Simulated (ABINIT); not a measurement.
Crystal: SbAs.

```
Sb As
1.0
     2.03271    1.17359    3.71659
    -2.03271    1.17359    3.71659
     0.00000   -2.34718    3.71659
Sb As
1 1
Direct
  0.77090 0.77090 0.77090
  0.22910 0.22910 0.22910
```

The cell is a database's computed one.

| Quantity | Value |
| --- | --- |
| Program | ABINIT 10.8.3 (patched build) |
| Task | single point |
| Functional | PBE |
| Potentials or basis | JTH PAW PBE v2.0 |
| Cutoff | 408 eV |
| k mesh | 8 × 8 × 8 |
| Occupations | fermi-dirac, width 0.05 eV |
| Spin | no spin polarisation |

On this cell: largest force 0.175 eV/Å; band gap on the k mesh none (metal or under the smearing width).

The same run follows on a disturbed copy (atoms moved at random, drawn with an rms of 0.05 Å):

```
CELL_PARAMETERS angstrom
2.03271 1.17359 3.71659
-2.03271 1.17359 3.71659
0.00000 -2.34718 3.71659
ATOMIC_POSITIONS crystal
Sb 0.77321 0.74806 0.78539
As 0.22505 0.23383 0.22833
```

Task: What does the disturbed cell give?

Result: The energy (extrapolated to zero smearing) moves by +6.8 meV/atom; largest force 0.367 eV/Å; band gap on the k mesh none (metal or under the smearing width).

Forces on the atoms (eV/Å):
```
Sb  -0.277  0.220 -0.096
As   0.277 -0.220  0.096
```

Of two timed runs behind this (PBE single point; inputs of 2 atoms), the shorter took 74 s of wall time and the longer 5 min, on one thread of Arm Neoverse N1. Launch command: `abinit run.abi > log 2>&1`. The hosts were shared, so the times are rough.
